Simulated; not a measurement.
## SrCd: relaxed-ion elastic tensor

Level of theory: DFT PBEsol, scalar-relativistic, plane waves, PAW. Plane waves to 420 eV; Γ-centred k mesh 10×10×10; Fermi-Dirac smearing of 0.15 eV. No spin polarisation.

Relaxed structure:
```
CELL_PARAMETERS angstrom
3.98353 0.00000 0.00000
0.00000 3.98353 0.00000
0.00000 0.00000 3.98353
ATOMIC_POSITIONS crystal
Sr 0.50000 0.50000 0.50000
Cd 0.00000 0.00000 0.00000
```

In a metal, frequencies and elastic constants depend on the k mesh and the smearing, soft modes and shear constants most.

Question: Give the relaxed-ion elastic constants (GPa, Voigt order xx yy zz yz xz xy, on the axes of the cell above).

Answer:
C11 = 44.2, C12 = 19.5, C13 = 19.5, C22 = 44.2, C23 = 19.5, C33 = 44.2, C44 = 23.0, C55 = 23.0, C66 = 23.0 GPa; the others vanish.

Question: Is the crystal stable against homogeneous strain?

Answer: Yes: the least eigenvalue of the tensor is 23.0 GPa.

Question: And the moduli of a polycrystal (Hill averages)?

Answer: B = 28 GPa, G = 18 GPa, E = 44 GPa, ν = 0.23.

Cost: 1 run of about 1.6 core-minutes, on Arm Neoverse V1 (shared hosts).